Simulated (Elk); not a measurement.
The system is KI.

```
I K
1.0
     0.00000    3.53277    3.53277
     3.53277    0.00000    3.53277
     3.53277    3.53277    0.00000
I K
1 1
Direct
  0.50000 0.50000 0.50000
  0.00000 0.00000 0.00000
```

Base run:

```yaml
Program: Elk 11.2.3 (patched build)
Functional: TB-mBJ
Potentials_or_basis: APW+lo
rgkmax: 8
k_mesh: 7 × 7 × 7
Occupations: fermi-dirac, width 0.05 eV
Spin: no spin polarisation
```

Its results: band gap on the k mesh 5.84 eV, direct.

Question: The run is repeated on the same cell with these changes: functional from TB-mBJ to PBEsol. What comes out?

Answer: Band gap on the k mesh 3.83 eV, direct.

Caveats: spin-orbit coupling is left out, which moves the levels of the heavy elements; this is a model potential without an energy functional, so only levels have meaning (some runs).

Not every run made on this cell is shown here.

Wall-clock times with 2 atoms in the input: PBEsol band structure, 17 s; TB-mBJ band structure, 90 s. They ran on 4 threads of Arm Neoverse N1. The times give a sense of scale, and aren't a controlled comparison. The hosts were shared with other jobs, which can slow a run.
